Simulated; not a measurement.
Level of theory: DFT PBE, scalar-relativistic, plane waves, PAW, and for the lanthanide a 4f-in-core norm-conserving potential. Cutoff 690 eV, Γ-centred meshes of about 0.25 Å⁻¹ or finer for metals and 0.3 Å⁻¹ for insulators (2π included), Gaussian smearing. No spin polarisation.

Temperature and zero-point effects are left out.

Two relaxed structures of TmPt2:

A. Space group P6/mmm (No. 191), hexagonal, a = 4.428 Å, c = 3.580 Å. Around Tm lie 12 Pt at 3.12 Å and 2 Tm at 3.58 Å; Pt has 3 Pt at 2.56 Å and 6 Tm at 3.12 Å.

B. Space group Fd-3m (No. 227), cubic, a = 7.637 Å. Tm has 12 Pt at 3.17 Å and 4 Tm at 3.31 Å; Pt is surrounded by 6 Pt at 2.70 Å and 6 Tm at 3.17 Å.

Question: Which is lower in energy, and by how much?

Answer: B is lower, by 152 meV/atom. A has space group P6/mmm (No. 191), 20.3 Å³/atom and no gap on its mesh; B has the cubic Laves (C15) type, space group Fd-3m (No. 227), 18.6 Å³/atom and no gap. Counting all near atoms (those within 1.25 times the shortest distance at each site; a plus sign parts nearer from farther groups), A has Tm 12+2, Pt 3+6 and B has Tm 16, Pt 6+6. The denser one is the lower, and pressure would at first widen the difference. Both come from trial cells of a structure search. B has the structure into which a cell as deposited in COD relaxes.

These runs have no spin–orbit coupling, which can matter for Pt. B has imaginary phonons (to 51i cm⁻¹ on its k mesh, which matters in a metal), so it may be a saddle point. Other cells relaxed within their symmetry can be saddle points.

The lanthanide is trivalent by construction, without f bands, f moments or other valences.

Wall time of the runs, where recorded: PBE cell relaxation (4 runs, 3 to 6 atoms), 66 s to 2.2 min each on one thread; PBE phonon run, 14 min on 3 threads. They ran on Arm Neoverse V2. Launch command of the longest: `dft run input.yaml --threads 3 --pin off --max-ram 8448MiB --backend cpu --events-out ev --progress --plain --runs-dir out`. The times give a sense of scale, and aren't a controlled comparison. The hosts were shared, and the program was a development build.
